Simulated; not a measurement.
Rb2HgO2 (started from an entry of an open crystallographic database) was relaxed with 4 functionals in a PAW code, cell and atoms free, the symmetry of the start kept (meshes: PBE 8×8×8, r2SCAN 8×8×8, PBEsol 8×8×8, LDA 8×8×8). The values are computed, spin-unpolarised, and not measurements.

The PBEsol result:
```cif
data_structure
_symmetry_space_group_name_H-M 'I4/mmm'
_symmetry_Int_Tables_number 139
_cell_length_a 4.1186
_cell_length_b 4.1186
_cell_length_c 14.1220
_cell_angle_alpha 90.000
_cell_angle_beta 90.000
_cell_angle_gamma 90.000
_cell_volume 239.55
loop_
_atom_site_label
_atom_site_type_symbol
_atom_site_symmetry_multiplicity
_atom_site_Wyckoff_symbol
_atom_site_fract_x
_atom_site_fract_y
_atom_site_fract_z
_atom_site_occupancy
Rb1 Rb 4 e 0.00000 0.00000 0.33309 1
Hg1 Hg 2 a 0.00000 0.00000 0.00000 1
O1 O 4 e 0.00000 0.00000 0.13881 1
```

It is tetragonal, I4/mmm (No. 139); a = 4.119 Å, c = 14.122 Å in the conventional setting, 23.95 Å³ an atom. Rb is surrounded by 5 O at 2.74–2.94 Å; Hg is surrounded by 2 O at 1.96 Å; O is surrounded by 1 Hg at 1.96 Å and 5 Rb at 2.74–2.94 Å.

Problem. Order the functionals by the relaxed volume, smallest first.
A. PBEsol
B. PBE
C. LDA
D. r2SCAN

Solution. C (22.34 Å³/atom), A (23.95 Å³/atom), D (24.37 Å³/atom), B (25.80 Å³/atom).

Problem. How does the cell change with LDA?

Solution. a = 4.000 Å, c = 13.960 Å; the volume differs by -6.7 % from PBEsol's. Rb has 5 O at 2.69–2.86 Å; Hg has 2 O at 1.94 Å; O has 1 Hg at 1.94 Å and 5 Rb at 2.69–2.86 Å.

Problem. How does the cell change with PBE?

Solution. a = 4.242 Å, c = 14.338 Å; the volume differs by +7.7 % from PBEsol's. Around Rb lie 5 O at 2.80–3.03 Å; around Hg lie 2 O at 1.98 Å; around O lie 1 Hg at 1.98 Å and 5 Rb at 2.80–3.03 Å.

Problem. Held at the r2SCAN cell, what mean stress do LDA and PBE find, and does its sign point to their own minimum?

Solution. Yes. LDA -2.89 GPa, and its relaxed volume is -8.3 % from r2SCAN's; PBE +1.78 GPa, and its relaxed volume is +5.9 % from r2SCAN's. Compression counts positive, so a positive stress asks for a larger cell.
